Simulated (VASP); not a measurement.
## PtS: band structure with r2SCAN

Crystal: PtS.

```
Pt S
1.0
     3.49446    0.00000    0.00000
     0.00000    3.49446    0.00000
     0.00000    0.00000    6.11629
Pt S
2 2
Direct
  0.00000 0.50000 0.00000
  0.50000 0.00000 0.50000
  0.00000 0.00000 0.25000
  0.00000 0.00000 0.75000
```

The cell comes from a database or a generator and needn't be the stable form of this composition.

```yaml
Program: VASP 6.6.1
Task: band structure
Functional: r2SCAN
Potentials_or_basis: VASP PAW PBE potentials, release 64 (Pt, S)
Cutoff: 520 eV
k_mesh: 8 × 8 × 6
Occupations: gaussian, width 0.02 eV
Spin: no spin polarisation
Ladder: gaps
Further_INCAR_settings: ALGO = Normal; EDIFF = 1e-06
```

| Item | Value |
| --- | --- |
| Pressure | -0.1 GPa |
| Band gap on the k mesh | 0.69 eV, direct |
| Band gap along the path | 0.69 eV, direct |

Stress tensor (GPa, compression positive):
```
 0.00  0.00  0.00
 0.00  0.00  0.00
 0.00  0.00 -0.16
```

Levels at the corners of the path, in eV from the valence-band top:
| point | band 13 | band 14 | band 15 | band 16 | band 17 | band 18 | band 19 | band 20 |
| --- | --- | --- | --- | --- | --- | --- | --- | --- |
| Γ | -2.15 | -1.92 | -1.83 | -1.47 | 3.70 | 3.70 | 4.15 | 5.81 |
| X | -2.12 | -0.93 | -0.43 | -0.31 | 1.66 | 2.89 | 3.07 | 5.55 |
| X | -2.12 | -0.93 | -0.43 | -0.31 | 1.66 | 2.89 | 3.07 | 5.55 |
| M | -2.40 | -1.91 | 0.00 | 0.00 | 0.69 | 1.68 | 4.58 | 6.26 |
| M | -2.40 | -1.91 | 0.00 | 0.00 | 0.69 | 1.68 | 4.58 | 6.27 |
| Γ | -2.15 | -1.92 | -1.83 | -1.47 | 3.70 | 3.70 | 4.15 | 5.81 |
| Γ | -2.15 | -1.92 | -1.83 | -1.47 | 3.70 | 3.70 | 4.15 | 5.81 |
| Z | -1.99 | -1.99 | -0.30 | -0.30 | 1.72 | 1.72 | 6.18 | 6.18 |
| Z | -1.99 | -1.99 | -0.30 | -0.30 | 1.72 | 1.72 | 6.18 | 6.18 |
| R | -2.08 | -1.89 | -1.82 | -0.51 | 2.38 | 3.74 | 4.21 | 6.04 |
| R | -2.08 | -1.89 | -1.82 | -0.51 | 2.38 | 3.74 | 4.21 | 6.04 |
| A | -1.09 | -1.09 | -0.21 | -0.21 | 1.97 | 1.97 | 3.74 | 3.74 |
| A | -1.09 | -1.09 | -0.21 | -0.21 | 1.97 | 1.97 | 3.74 | 3.74 |
| Z | -1.99 | -1.99 | -0.30 | -0.30 | 1.72 | 1.72 | 6.18 | 6.18 |
| X | -2.12 | -0.93 | -0.43 | -0.31 | 1.66 | 2.89 | 3.07 | 5.55 |
| R | -2.08 | -1.89 | -1.82 | -0.51 | 2.38 | 3.74 | 4.21 | 6.04 |
| M | -2.40 | -1.91 | 0.00 | 0.00 | 0.69 | 1.68 | 4.58 | 6.27 |
| A | -1.09 | -1.09 | -0.21 | -0.21 | 1.97 | 1.97 | 3.74 | 3.74 |

It took 4.6 min on 1 thread of Intel(R) Xeon(R) 6975P-C (Granite Rapids), on a shared host, peak memory 0.28 GiB.

Caveat: the PAW data sets were made with another functional, which shifts forces and pressure a little; spin-orbit coupling is left out, which moves the levels of the heavy elements. r2SCAN opens gaps a little over a GGA but as a rule still falls short of measured ones.
